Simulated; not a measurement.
# HgS: single point with PBE

The system is HgS.

```
Hg S
1.0
     0.00000    2.79076    2.79076
     2.79076    0.00000    2.79076
     2.79076    2.79076    0.00000
Hg S
1 1
Cartesian
  0.0000 0.0000 0.0000
  2.7908 2.7908 2.7908
```

Measurements of this composition are mostly on another form, of space group No. 152.

```
Program             : unnamed code
Task                : single point
Functional          : PBE
Potentials or basis : all-electron LAPW, scalar-relativistic
Cutoff              : 202 eV (chosen from the basis error)
Basis error allowed : 0.001 eV/atom
k mesh              : 8 × 8 × 8
Occupations         : gaussian, width 0.019 eV
Spin                : no spin polarisation
```

```yaml
Pressure: -0.7 GPa
Band_gap_on_the_k_mesh: none (metal or under the smearing width)
```

Levels at points of the mesh, in eV from the Fermi level:
| k point | band 20 | band 21 | band 22 | band 23 | band 24 | band 25 | band 26 | band 27 | band 28 | band 29 |
| --- | --- | --- | --- | --- | --- | --- | --- | --- | --- | --- |
| (0.00, 0.00, 0.00) | -6.13 | -6.13 | -1.21 | -1.21 | -1.21 | -0.85 | 9.57 | 9.57 | 9.57 | 10.81 |
| (0.00, 0.00, -0.50) | -5.82 | -5.82 | -4.80 | 0.13 | 0.13 | 3.20 | 4.75 | 5.63 | 5.63 | 12.09 |
| (0.00, -0.50, -0.50) | -5.71 | -5.14 | -4.29 | -2.42 | -2.42 | -1.59 | 6.72 | 8.99 | 10.54 | 10.54 |

It took 7.6 s on 1 thread of Arm Neoverse V1, on a shared host, peak memory 0.29 GiB.

The run has no spin-orbit coupling, so splittings on Hg are missing.
